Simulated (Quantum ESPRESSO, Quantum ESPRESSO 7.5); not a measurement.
# Tuning the work function of Ti(0001)

Which overlayers raise and which lower the work function of Ti(0001), and does electronegativity predict it?

Calculated with Quantum ESPRESSO 7.5; plane-wave DFT, PBE, GBRV ultrasoft pseudopotentials.

Experimental background.

For Ti (polycrystalline sample, no single face), “Anisotropic work function of elemental crystals” (2019, arxiv:1902.07811) quotes earlier work: work function, loosely compared (polycrystalline sample, no single face) 4.33 eV.

Most raw output is cut from this account.

## Step 1: The structure

The cell holds 4 atoms: 4 Ti. Its edges and angles: a = 2.950 Å, b = 2.950 Å, c = 23.027 Å, α = 90.0°, β = 90.0°, γ = 60.0°. It derives from Ti. Vacuum lies along c.

This is the clean slab. Each overlayer is one atom a surface cell, set on the top site and held there by symmetry.

## Step 2: Relaxing the ions, clean face, with nosym = False

A first try, with the settings that serve most slabs.

clean.relax.try.in reads:

```
&control
  prefix = 'clean.relax'
  outdir = './out'
  pseudo_dir = './pseudo'
  nstep = 40
  forc_conv_thr = 0.001
  calculation = 'relax'
/
&system
  ibrav = 0
  nat = 4
  ntyp = 1
  ecutwfc = 40
  ecutrho = 200
  occupations = 'smearing'
  smearing = 'mv'
  degauss = 0.02
/
&electrons
  conv_thr = 1e-07
  mixing_beta = 0.4
  electron_maxstep = 120
  mixing_mode = 'local-TF'
/
&ions
/
ATOMIC_SPECIES
  Ti  47.8670  ti_pbe_v1.4.uspp.F.UPF
CELL_PARAMETERS angstrom
  2.95000000000000 0.00000000000000 0.00000000000000
  1.47500000000000 2.55477494116409 0.00000000000000
  0.00000000000000 0.00000000000000 23.02690000000000
ATOMIC_POSITIONS crystal
  Ti  0.666666666700 0.666666666700 0.347419756893 0 0 0
  Ti  0.000000000000 0.000000000000 0.449139918964 0 0 0
  Ti  0.666666666700 0.666666666700 0.550860081036
  Ti  0.000000000000 0.000000000000 0.652580243107
K_POINTS automatic
  12 12 1 0 0 0
```

Run with:

```bash
$ OMP_NUM_THREADS=1 mpirun -n 4 pw.x -nk 4 -in clean.relax.try.in > clean.relax.try.out
```

Run time: 32 s. Hardware: 4 MPI ranks of Arm Neoverse V1, shared host; peak memory 0.44 GiB.

This try failed: “checkallsym (1): some of the original symmetry operations not satisfied”.

The message: “checkallsym (1): some of the original symmetry operations not satisfied”. The slab starts symmetric, and holding atoms on one side alone breaks that symmetry at the first step; without symmetry the check falls away, at the price of more k points.

## Step 3: Relaxing the ions, clean face

The run is repeated without symmetry.

The upper layers and the overlayer are relaxed in a plain periodic cell; the small field of the images is left in for this step. Atoms flagged 0 0 0 are held.

clean.relax.in, as its differences from the input of step 2:

```diff
@@ -17,2 +17,3 @@
   degauss = 0.02
+  nosym = .true.
 /
```

Run with:

```bash
$ OMP_NUM_THREADS=1 mpirun -n 4 pw.x -nk 4 -in clean.relax.in > clean.relax.out
```

Run time: 18 min. Hardware: 4 MPI ranks; peak memory 0.64 GiB.

Step by step:

```tsv
step	energy less that of the first step (eV)	largest force (eV/Å)
1	0.0000	0.6713
2	-0.0156	0.5969
3	-0.0310	0.5041
4	-0.0493	0.3463
5	-0.0636	0.0994
6	-0.0642	0.0477
7	-0.0642	0.0356
8	-0.0643	0.0366
9	-0.0644	0.0400
10	-0.0646	0.0409
11	-0.0649	0.0368
12	-0.0651	0.0245
```

The atoms that moved most (Å):

```tsv
atom	dx	dy	dz	length
Ti4	0.000	0.000	-0.110	0.110
Ti3	0.000	0.000	0.070	0.070
```

The relaxed structure:

```cif
data_structure
_symmetry_space_group_name_H-M 'P 1'
_symmetry_Int_Tables_number 1
_cell_length_a 2.9500
_cell_length_b 2.9500
_cell_length_c 23.0269
_cell_angle_alpha 90.000
_cell_angle_beta 90.000
_cell_angle_gamma 60.000
_cell_volume 173.54
loop_
_atom_site_label
_atom_site_type_symbol
_atom_site_fract_x
_atom_site_fract_y
_atom_site_fract_z
_atom_site_occupancy
Ti1 Ti 0.66667 0.66667 0.34742 1
Ti2 Ti 0.00000 0.00000 0.44914 1
Ti3 Ti 0.66667 0.66667 0.55390 1
Ti4 Ti 0.00000 0.00000 0.64781 1
```

The relaxation lowers the energy by 16 meV an atom. On the free atoms the largest force ends at 0.025 eV/Å.

Read from the output:

| Quantity | Value |
| --- | --- |
| free energy | -6488.0530 eV |
| Fermi energy | 2.873 eV |

## Step 4: SCF with pw.x, clean face

The effective screening medium with bc1 puts vacuum on both sides and removes the images along the normal. The slab must sit about z = 0, symmetry is kept, and the .esm1 file holds the planar potential.

clean.esm.in reads:

```
&control
  prefix = 'clean.esm'
  outdir = './out'
  pseudo_dir = './pseudo'
  calculation = 'scf'
  tprnfor = .true.
/
&system
  ibrav = 0
  nat = 4
  ntyp = 1
  ecutwfc = 40
  ecutrho = 200
  occupations = 'smearing'
  smearing = 'mv'
  degauss = 0.02
  assume_isolated = 'esm'
  esm_bc = 'bc1'
/
&electrons
  conv_thr = 1e-07
  mixing_beta = 0.4
  electron_maxstep = 120
  mixing_mode = 'local-TF'
/
ATOMIC_SPECIES
  Ti  47.8670  ti_pbe_v1.4.uspp.F.UPF
CELL_PARAMETERS angstrom
  2.95000000000000 0.00000000000000 0.00000000000000
  1.47500000000000 2.55477494116409 0.00000000000000
  0.00000000000000 0.00000000000000 23.02690000000000
ATOMIC_POSITIONS crystal
  Ti  0.666666666700 0.666666666700 -0.150197099350
  Ti  0.000000000000 0.000000000000 -0.048476937250
  Ti  0.666666554800 0.666666582200 0.056281864450
  Ti  -0.000000054900 -0.000000015300 0.150197099350
K_POINTS automatic
  12 12 1 0 0 0
```

Run with:

```bash
$ OMP_NUM_THREADS=1 mpirun -n 4 pw.x -nk 4 -in clean.esm.in > clean.esm.out
```

Wall time 71 s (4 MPI ranks); peak memory 0.43 GiB; 4.7 min of CPU time.

Numbers from this step:

| Quantity | Value |
| --- | --- |
| Fermi energy | -4.422 eV |
| vacuum line at the lower end of the cell, over the Fermi level | 4.435 eV |
| vacuum line at the upper end of the cell, over the Fermi level | 4.408 eV |

The potential energy, planar mean oscillates, so the rows of the table below give means over windows of 1 Å about each position, cut where the curve ends. Its maxima inside the range that stand out by 2 % of the span (Å: eV): -2.3: -0.200, 0.1: -0.0270, 2.4: -1.42. Its minima: -3.5: -19.6, -1.1: -19.3, 1.3: -19.3, 3.5: -19.6.

Electrostatic potential energy of an electron; zero at the Fermi level. The potential energy, planar mean by z; means over each step:

```tsv
z (Å)	potential energy, planar mean (eV)
-11	4.44
-10	4.44
-9	4.43
-8	4.43
-7	4.41
-6	4.18
-5	2.36
-4	-9.66
-3	-10.9
-2	-3.64
-1	-15.4
0	-1.73
1	-13.4
2	-6.68
3	-11.0
4	-9.65
5	2.33
6	4.15
7	4.38
8	4.40
9	4.41
10	4.41
11	4.41
```

The vacuum levels are read from the outermost 0.7 Å of the cell on either side.

The run needed 35 iterations to bring the estimated error under 1e-07 Ry; the largest force on any atom, held or free, is 0.66 eV/Å.

Inside the slab this potential holds the local part of the pseudopotentials, which can be repulsive at the nuclei; only its value in the vacuum has a meaning of its own.

## Step 5: Projected density of states, clean face

Projections on atomic orbitals tell which layers and orbitals hold the states near the zero of energy.

clean.pdos.in reads:

```
&projwfc
  prefix = 'clean.esm'
  outdir = './out'
  filpdos = 'clean.pdos'
  Emin = -12.422
  Emax = -0.422
  DeltaE = 0.1
  ngauss = 0
  degauss = 0.01
/
```

Run with:

```bash
$ OMP_NUM_THREADS=1 mpirun -n 4 projwfc.x -in clean.pdos.in > clean.pdos.out
```

Run time: 0.97 s. Hardware: 4 MPI ranks; peak memory 0.11 GiB; 3.7 s of CPU time.

This step gave:

- spilling of the projection: 0.0282

Projected DOS an atom over height of the atomic layer and energy from the Fermi level. Columns are the atomic layers from the bottom up.

Ten even steps from '0' (0.00 states/eV) to '9' (2.45 states/eV), each cell a mean:
```
9658
9548
6335
7766
4445
3443
4454
2443
1221
1111
1111
0000
0000
0000
0000
0000
0000
0000
0000
0000
0000
0000
```
Columns: height of the atomic layer (Å) from -3.46 to 3.46 (not evenly spaced); rows upwards: energy from the Fermi level (eV) from -8.00 to 0.600.

The atomic orbitals miss 2.8 % of the occupied states, so charges and projections are rough.

## Step 6: Relaxation with pw.x, P overlayer

System of this step: Ti(0001), 4 layers, one monolayer of P on top sites. The cell holds 5 atoms: 4 Ti and 1 P. Its edges and angles: a = 2.950 Å, b = 2.950 Å, c = 26.027 Å, α = 90.0°, β = 90.0°, γ = 60.0°. It derives from Ti. Vacuum lies along c.

P.relax.in reads:

```
&control
  prefix = 'P.relax'
  outdir = './out'
  pseudo_dir = './pseudo'
  nstep = 40
  forc_conv_thr = 0.001
  calculation = 'relax'
/
&system
  ibrav = 0
  nat = 5
  ntyp = 2
  ecutwfc = 40
  ecutrho = 200
  occupations = 'smearing'
  smearing = 'mv'
  degauss = 0.02
/
&electrons
  conv_thr = 1e-07
  mixing_beta = 0.4
  electron_maxstep = 120
  mixing_mode = 'local-TF'
/
&ions
/
ATOMIC_SPECIES
  Ti  47.8670  ti_pbe_v1.4.uspp.F.UPF
  P   30.9738  p_pbe_v1.5.uspp.F.UPF
CELL_PARAMETERS angstrom
  2.95000000000000 0.00000000000000 0.00000000000000
  1.47500000000000 2.55477494116409 0.00000000000000
  0.00000000000000 0.00000000000000 26.02690000000000
ATOMIC_POSITIONS crystal
  Ti  0.666666666700 0.666666666700 0.318900829526 0 0 0
  Ti  0.000000000000 0.000000000000 0.408896180490 0 0 0
  Ti  0.666666666700 0.666666666700 0.498891531454
  Ti  0.000000000000 0.000000000000 0.588886882418
  P   0.000000000000 0.000000000000 0.691473052880
K_POINTS automatic
  12 12 1 0 0 0
```

Run with:

```bash
$ OMP_NUM_THREADS=1 mpirun -n 4 pw.x -nk 4 -in P.relax.in > P.relax.out
```

Wall time 14 min (4 MPI ranks); peak memory 0.61 GiB.

Relaxation path:

```tsv
step	energy less that of the first step (eV)	largest force (eV/Å)
1	0.0000	1.2596
2	-0.0559	1.1590
3	-0.1088	1.0082
4	-0.1677	0.6934
5	-0.1965	0.3373
6	-0.1991	0.1547
7	-0.2010	0.1611
8	-0.2035	0.1629
9	-0.2063	0.1462
10	-0.2090	0.1086
11	-0.2102	0.1244
12	-0.2106	0.1282
13	-0.2112	0.1280
14	-0.2123	0.1238
15	-0.2138	0.1139
16	-0.2160	0.0958
17	-0.2186	0.0626
18	-0.2202	0.0213
19	-0.2202	0.0122
```

The atoms that moved most (Å):

```tsv
atom	dx	dy	dz	length
P5	0.000	0.000	-0.314	0.314
Ti4	0.000	0.000	-0.030	0.030
Ti3	0.000	0.000	-0.017	0.017
```

Final coordinates:

```cif
data_structure
_symmetry_space_group_name_H-M 'P 1'
_symmetry_Int_Tables_number 1
_cell_length_a 2.9500
_cell_length_b 2.9500
_cell_length_c 26.0269
_cell_angle_alpha 90.000
_cell_angle_beta 90.000
_cell_angle_gamma 60.000
_cell_volume 196.15
loop_
_atom_site_label
_atom_site_type_symbol
_atom_site_fract_x
_atom_site_fract_y
_atom_site_fract_z
_atom_site_occupancy
Ti1 Ti 0.66667 0.66667 0.31890 1
Ti2 Ti 0.00000 0.00000 0.40890 1
Ti3 Ti 0.66667 0.66667 0.49824 1
Ti4 Ti 0.00000 0.00000 0.58772 1
P5 P 0.00000 0.00000 0.67939 1
```

The relaxation lowers the energy by 44 meV an atom. On the free atoms the largest force ends at 0.012 eV/Å.

This step gave:

```
free energy  : -6699.2312 eV
Fermi energy : 2.809 eV
```

## Step 7: SCF with pw.x, P overlayer

P.esm.in reads:

```
&control
  prefix = 'P.esm'
  outdir = './out'
  pseudo_dir = './pseudo'
  calculation = 'scf'
  tprnfor = .true.
/
&system
  ibrav = 0
  nat = 5
  ntyp = 2
  ecutwfc = 40
  ecutrho = 200
  occupations = 'smearing'
  smearing = 'mv'
  degauss = 0.02
  assume_isolated = 'esm'
  esm_bc = 'bc1'
/
&electrons
  conv_thr = 1e-07
  mixing_beta = 0.4
  electron_maxstep = 120
  mixing_mode = 'local-TF'
/
ATOMIC_SPECIES
  Ti  47.8670  ti_pbe_v1.4.uspp.F.UPF
  P   30.9738  p_pbe_v1.5.uspp.F.UPF
CELL_PARAMETERS angstrom
  2.95000000000000 0.00000000000000 0.00000000000000
  1.47500000000000 2.55477494116409 0.00000000000000
  0.00000000000000 0.00000000000000 26.02690000000000
ATOMIC_POSITIONS crystal
  Ti  0.666666666700 0.666666666700 -0.180244404150
  Ti  0.000000000000 0.000000000000 -0.090249053150
  Ti  0.666666666700 0.666666666700 -0.000908998650
  Ti  0.000000000000 0.000000000000 0.088571098150
  P   0.000000000000 0.000000000000 0.180244404150
K_POINTS automatic
  12 12 1 0 0 0
```

Run with:

```bash
$ OMP_NUM_THREADS=1 mpirun -n 4 pw.x -nk 4 -in P.esm.in > P.esm.out
```

It took 3.4 min on 4 MPI ranks; peak memory 0.6 GiB; 13 min of CPU time.

Numbers from this step:

```
free energy                                                    : -6699.2288 eV
Fermi energy                                                   : -4.951 eV
vacuum line at the lower end of the cell, over the Fermi level : 4.428 eV
vacuum line at the upper end of the cell, over the Fermi level : 5.474 eV
```

The potential energy, planar mean oscillates, so the rows of the table below give means over windows of 2.32 Å about each position, cut where the curve ends. Its maxima inside the range that stand out by 2 % of the span (Å: eV): -3.5: -0.206, -1.2: -0.453, 1.2: -0.403, 3.6: 1.19. Its minima: -4.7: -19.5, -2.3: -19.3, 0.0: -19.2, 2.3: -19.6, 4.7: -16.7.

Electrostatic potential energy of an electron; zero at the Fermi level. The potential energy, planar mean by z; means over each step:

```tsv
z (Å)	potential energy, planar mean (eV)
-11.80	4.43
-9.48	4.42
-7.16	3.84
-4.84	-8.76
-2.52	-8.68
-0.20	-8.75
2.12	-8.86
4.44	-6.38
6.76	4.86
9.08	5.47
11.40	5.47
```

The covered face stands at 5.47 eV against 4.41 eV when clean.

Inside the slab this potential holds the local part of the pseudopotentials, which can be repulsive at the nuclei; only its value in the vacuum has a meaning of its own.

## Step 8: Projected density of states, P overlayer

P.pdos.in reads:

```
&projwfc
  prefix = 'P.esm'
  outdir = './out'
  filpdos = 'P.pdos'
  Emin = -12.951
  Emax = -0.951
  DeltaE = 0.1
  ngauss = 0
  degauss = 0.01
/
```

Run with:

```bash
$ OMP_NUM_THREADS=1 mpirun -n 4 projwfc.x -in P.pdos.in > P.pdos.out
```

Wall time 1.2 s (4 MPI ranks); peak memory 0.11 GiB; 4.5 s of CPU time.

Numbers from this step:

```
spilling of the projection : 0.0254
```

Projected DOS an atom over height of the atomic layer and energy from the Fermi level. Columns are the atomic layers from the bottom up.

Ten even steps from '_' (0.00 states/eV) to '@' (2.50 states/eV), each cell a mean:
```
%%**%%%%::
@@====--..
##--====::
++++++==::
++====++::
--==++++--
========--
::====----
..::::..::
........::
____..__::
______..--
________..
________..
__________
__________
__________
__________
__________
__________
__________
________..
```
Columns: height of the atomic layer (Å) from -4.69 to 4.69; rows upwards: energy from the Fermi level (eV) from -8.00 to 0.700.

The atomic orbitals miss 2.5 % of the occupied states, so charges and projections are rough.

## Step 9: Relaxing the ions, As overlayer

System of this step: Ti(0001), 4 layers, one monolayer of As on top sites. The cell holds 5 atoms: 4 Ti and 1 As. Cell: a = 2.950 Å, b = 2.950 Å, c = 26.027 Å, α = 90.0°, β = 90.0°, γ = 60.0°. It derives from Ti. Vacuum lies along c.

As.relax.in reads:

```
&control
  prefix = 'As.relax'
  outdir = './out'
  pseudo_dir = './pseudo'
  nstep = 40
  forc_conv_thr = 0.001
  calculation = 'relax'
/
&system
  ibrav = 0
  nat = 5
  ntyp = 2
  ecutwfc = 40
  ecutrho = 200
  occupations = 'smearing'
  smearing = 'mv'
  degauss = 0.02
/
&electrons
  conv_thr = 1e-07
  mixing_beta = 0.4
  electron_maxstep = 120
  mixing_mode = 'local-TF'
/
&ions
/
ATOMIC_SPECIES
  Ti  47.8670  ti_pbe_v1.4.uspp.F.UPF
  As  74.9216  as_pbe_v1.uspp.F.UPF
CELL_PARAMETERS angstrom
  2.95000000000000 0.00000000000000 0.00000000000000
  1.47500000000000 2.55477494116409 0.00000000000000
  0.00000000000000 0.00000000000000 26.02690000000000
ATOMIC_POSITIONS crystal
  Ti  0.666666666700 0.666666666700 0.318900829526 0 0 0
  Ti  0.000000000000 0.000000000000 0.408896180490 0 0 0
  Ti  0.666666666700 0.666666666700 0.498891531454
  Ti  0.000000000000 0.000000000000 0.588886882418
  As  0.000000000000 0.000000000000 0.696083667283
K_POINTS automatic
  12 12 1 0 0 0
```

Run with:

```bash
$ OMP_NUM_THREADS=1 mpirun -n 4 pw.x -nk 4 -in As.relax.in > As.relax.out
```

Elapsed: 14 min, on 4 MPI ranks; peak memory 0.61 GiB.

The steps of the relaxation:

```tsv
step	energy less that of the first step (eV)	largest force (eV/Å)
1	0.0000	0.9651
2	-0.0315	0.8996
3	-0.0622	0.8119
4	-0.0996	0.6448
5	-0.1324	0.2961
6	-0.1369	0.2484
7	-0.1383	0.1947
8	-0.1401	0.1572
9	-0.1426	0.1145
10	-0.1455	0.1038
11	-0.1473	0.1156
12	-0.1477	0.1235
13	-0.1483	0.1254
14	-0.1493	0.1236
15	-0.1509	0.1174
16	-0.1530	0.1010
17	-0.1554	0.0749
18	-0.1567	0.0675
19	-0.1569	0.0445
20	-0.1570	0.0295
21	-0.1571	0.0095
```

The atoms that moved most (Å):

```tsv
atom	dx	dy	dz	length
As5	0.000	0.000	-0.306	0.306
Ti4	0.000	0.000	-0.039	0.039
Ti3	0.000	0.000	-0.014	0.014
```

Final coordinates:

```xyz
5
Lattice="2.9500 0.0000 0.0000 1.4750 2.5548 0.0000 0.0000 0.0000 26.0269" Properties=species:S:1:pos:R:3
Ti    2.9500    1.7032    8.3000
Ti    0.0000    0.0000   10.6423
Ti    2.9500    1.7032   12.9703
Ti    0.0000    0.0000   15.2874
As    0.0000    0.0000   17.8113
```

The relaxation lowers the energy by 31 meV an atom. On the free atoms the largest force ends at 0.010 eV/Å.

This step gave:

* free energy: -7036.4021 eV
* Fermi energy: 3.126 eV

## Step 10: Self-consistent run, As overlayer

As.esm.in reads:

```
&control
  prefix = 'As.esm'
  outdir = './out'
  pseudo_dir = './pseudo'
  calculation = 'scf'
  tprnfor = .true.
/
&system
  ibrav = 0
  nat = 5
  ntyp = 2
  ecutwfc = 40
  ecutrho = 200
  occupations = 'smearing'
  smearing = 'mv'
  degauss = 0.02
  assume_isolated = 'esm'
  esm_bc = 'bc1'
/
&electrons
  conv_thr = 1e-07
  mixing_beta = 0.4
  electron_maxstep = 120
  mixing_mode = 'local-TF'
/
ATOMIC_SPECIES
  Ti  47.8670  ti_pbe_v1.4.uspp.F.UPF
  As  74.9216  as_pbe_v1.uspp.F.UPF
CELL_PARAMETERS angstrom
  2.95000000000000 0.00000000000000 0.00000000000000
  1.47500000000000 2.55477494116409 0.00000000000000
  0.00000000000000 0.00000000000000 26.02690000000000
ATOMIC_POSITIONS crystal
  Ti  0.666666666700 0.666666666700 -0.182719975250
  Ti  0.000000000000 0.000000000000 -0.092724624250
  Ti  0.666666666700 0.666666666700 -0.003278428150
  Ti  0.000000000000 0.000000000000 0.085748656350
  As  0.000000000000 0.000000000000 0.182719975250
K_POINTS automatic
  12 12 1 0 0 0
```

Run with:

```bash
$ OMP_NUM_THREADS=1 mpirun -n 4 pw.x -nk 4 -in As.esm.in > As.esm.out
```

Wall time 3.7 min (4 MPI ranks); peak memory 0.59 GiB.

Numbers from this step:

| Item | Value |
| --- | --- |
| free energy | -7036.4002 eV |
| Fermi energy | -4.665 eV |
| vacuum line at the lower end of the cell, over the Fermi level | 4.413 eV |
| vacuum line at the upper end of the cell, over the Fermi level | 4.917 eV |

Electrostatic potential energy of an electron; zero at the Fermi level. Potential energy, planar mean against z:

```tsv
z (Å)	potential energy, planar mean (eV)
-12.5	4.41
-12.0	4.41
-11.5	4.41
-11.0	4.41
-10.5	4.41
-10.0	4.41
-9.5	4.41
-9.0	4.41
-8.5	4.40
-8.0	4.37
-7.5	4.28
-7.0	4.01
-6.5	3.25
-6.0	1.18
-5.5	-4.48
-5.0	-16.8
-4.5	-16.4
-4.0	-3.67
-3.5	-0.346
-3.0	-7.42
-2.5	-18.8
-2.0	-12.2
-1.5	-1.61
-1.0	-1.59
-0.5	-12.1
0.0	-19.0
0.5	-7.60
1.0	-0.662
1.5	-4.15
2.0	-16.8
2.5	-16.4
3.0	-3.91
3.5	1.01
4.0	-2.49
4.5	25.2
5.0	25.7
5.5	-2.27
6.0	3.02
6.5	4.48
7.0	4.82
7.5	4.89
8.0	4.91
8.5	4.92
9.0	4.92
9.5	4.92
10.0	4.92
10.5	4.92
11.0	4.92
11.5	4.92
12.0	4.92
12.5	4.92
```

The covered face stands at 4.92 eV against 4.41 eV when clean.

Inside the slab this potential holds the local part of the pseudopotentials, which can be repulsive at the nuclei; only its value in the vacuum has a meaning of its own.

## Step 11: Projected density of states, As overlayer

As.pdos.in reads:

```
&projwfc
  prefix = 'As.esm'
  outdir = './out'
  filpdos = 'As.pdos'
  Emin = -12.665
  Emax = -0.665
  DeltaE = 0.1
  ngauss = 0
  degauss = 0.01
/
```

Run with:

```bash
$ OMP_NUM_THREADS=1 mpirun -n 4 projwfc.x -in As.pdos.in > As.pdos.out
```

Run time: 1.2 s. Hardware: 4 MPI ranks; peak memory 0.11 GiB.

Read from the output:

| Quantity | Value |
| --- | --- |
| spilling of the projection | 0.0253 |

Projected DOS an atom over height of the atomic layer and energy from the Fermi level. Columns are the atomic layers from the bottom up.

Ten even steps from '0' (0.00 states/eV) to '9' (2.50 states/eV), each cell a mean:
```
85882
94441
64542
66441
54452
34553
44442
23433
12212
11111
00103
00002
00001
00002
00001
00000
00000
00000
00000
00000
00000
00000
```
Columns: height of the atomic layer (Å) from -4.76 to 4.76; rows upwards: energy from the Fermi level (eV) from -8.00 to 0.600.

The atomic orbitals miss 2.5 % of the occupied states, so charges and projections are rough.

(Continued in part 2 of 2.)

[Logs are printed without paths, hosts, clocks, repeated set-up lines and the standing remarks that a program may print on its own settings, such as how far it seeks lower states.]

[Hosts, paths, dates, database ids (printed as entryN), source tags and the programs' standing remarks are cut or masked in the printed files.]

[Maps of the electrostatic potential energy from the unnamed code leave out the sawtooth potential of an applied field or a dipole correction, so their vacuum need not be flat; planar profiles and work functions include it.]
